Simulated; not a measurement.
The system is LaS.

```xyz
2
Lattice="0.0000 2.9270 2.9270 2.9270 0.0000 2.9270 2.9270 2.9270 0.0000" Properties=species:S:1:pos:R:3 pbc="T T T"
La    0.0000    0.0000    0.0000
S     2.9270    2.9270    2.9270
```

Base run:

| Property | Result |
| --- | --- |
| Program | unnamed code |
| Functional | PBEsol |
| Potentials or basis | all-electron LAPW, scalar-relativistic |
| Cutoff | 168 eV (chosen from the basis error) |
| Basis error allowed | 0.001 eV/atom |
| k mesh | 8 × 8 × 8 |
| Occupations | fermi-dirac, width 0.05 eV |
| Spin | no spin polarisation |
| Hubbard terms | La f U = 4 eV |

Its results: pressure -1.0 GPa.

Question: The run is repeated on the same cell with these changes: hubbard terms from La f U = 4 eV to none. What comes out?

Answer: Pressure -2.0 GPa.

Caveats: U is the effective U less J, on atomic orbitals that reach past the spheres (some runs); U without spin polarisation on a metal has little footing (some runs).

Timing: of two timed runs behind this (inputs of 2 atoms), the shorter needed 4.8 s of wall time and the longer 5.8 s, on 2 threads of Arm Neoverse V1. Among them: PBEsol band structure, 5.8 s. The hosts were shared with other jobs. The program was a development build.
